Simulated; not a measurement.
Density of states of a In4Se3 cell (a crystal with Se atoms taken out, relaxed), per eV and atom, broadened by Gaussian smearing of width 0.1 eV and averaged over bins of 0.4 eV, from 8 eV under the Fermi level at most up to where the solved bands end.

These are results of DFT PBE+D3(BJ), scalar-relativistic, plane waves, PAW, not measurements.

Plane waves to 420 eV, a k mesh through Γ of 4×4×4 on the computed 21-atom cell and Gaussian smearing (0.10 eV); no spin polarisation.

```yaml
crystal:
  lattice:
    - [-4.86444, 5.92025, -4.02606]
    - [-5.09978, -6.08711, -4.02960]
    - [-3.05642, -0.05865, 7.36531]
  atoms:
    - { symbol: In, position: [0.77961, 0.45452, 0.06344] }
    - { symbol: In, position: [0.80001, 0.48026, 0.58236] }
    - { symbol: In, position: [0.38272, 0.85977, 0.13807] }
    - { symbol: In, position: [0.47890, 0.81629, 0.60924] }
    - { symbol: In, position: [0.97900, 0.17381, 0.12146] }
    - { symbol: In, position: [0.09282, 0.10096, 0.51815] }
    - { symbol: In, position: [0.61182, 0.22733, 0.42190] }
    - { symbol: In, position: [0.51863, 0.21942, 0.89561] }
    - { symbol: In, position: [0.27735, 0.57948, 0.41889] }
    - { symbol: In, position: [0.25761, 0.49613, 0.90490] }
    - { symbol: In, position: [0.87032, 0.84097, 0.38260] }
    - { symbol: In, position: [0.95718, 0.86014, 0.91387] }
    - { symbol: Se, position: [0.05406, 0.65497, 0.63483] }
    - { symbol: Se, position: [0.04685, 0.64569, 0.15337] }
    - { symbol: Se, position: [0.69097, 0.03409, 0.65576] }
    - { symbol: Se, position: [0.66041, 0.03025, 0.14447] }
    - { symbol: Se, position: [0.29495, 0.27324, 0.36827] }
    - { symbol: Se, position: [0.29022, 0.99449, 0.79585] }
    - { symbol: Se, position: [0.00569, 0.29344, 0.79439] }
    - { symbol: Se, position: [0.68316, 0.66558, 0.83532] }
    - { symbol: Se, position: [0.62724, 0.63281, 0.29880] }
```

| E − E_F (eV) | total | Se 4p | In 5p | In 5s | Se 4s |
| --- | --- | --- | --- | --- | --- |
| -7.15 | 0.160 | 0.053 | 0.017 | 0.086 | 0.003 |
| -6.75 | 0.430 | 0.138 | 0.050 | 0.228 | 0.011 |
| -6.35 | 0.385 | 0.123 | 0.051 | 0.193 | 0.015 |
| -5.95 | 0.396 | 0.149 | 0.061 | 0.170 | 0.014 |
| -5.55 | 0.489 | 0.206 | 0.071 | 0.191 | 0.018 |
| -5.15 | 0.411 | 0.174 | 0.061 | 0.157 | 0.015 |
| -4.75 | 0.376 | 0.164 | 0.067 | 0.125 | 0.017 |
| -4.35 | 0.350 | 0.174 | 0.087 | 0.073 | 0.013 |
| -3.95 | 0.449 | 0.267 | 0.136 | 0.036 | 0.006 |
| -3.55 | 0.547 | 0.338 | 0.154 | 0.042 | 0.007 |
| -3.15 | 0.661 | 0.433 | 0.169 | 0.044 | 0.007 |
| -2.75 | 0.757 | 0.532 | 0.161 | 0.049 | 0.007 |
| -2.35 | 0.814 | 0.589 | 0.152 | 0.055 | 0.007 |
| -1.95 | 0.713 | 0.484 | 0.142 | 0.071 | 0.007 |
| -1.55 | 0.570 | 0.361 | 0.123 | 0.072 | 0.006 |
| -1.15 | 0.446 | 0.251 | 0.106 | 0.075 | 0.006 |
| -0.75 | 0.355 | 0.179 | 0.084 | 0.081 | 0.005 |
| -0.35 | 0.194 | 0.071 | 0.051 | 0.063 | 0.006 |
| 0.05 | 0.207 | 0.063 | 0.058 | 0.075 | 0.007 |
| 0.45 | 0.290 | 0.081 | 0.094 | 0.096 | 0.011 |
| 0.85 | 0.315 | 0.074 | 0.132 | 0.083 | 0.015 |
| 1.25 | 0.419 | 0.079 | 0.230 | 0.071 | 0.023 |

The columns after the total are the largest Löwdin projections on the valence shells of the potentials, so they needn't add up, and the weight of a shell that a potential lacks goes to other orbitals. The cell has no gap on the mesh.

Cost: 2 runs of about 42 core-minutes in all (earlier runs that led there not counted), on Intel Xeon Platinum 8259CL (Skylake/Cascade Lake) (shared hosts).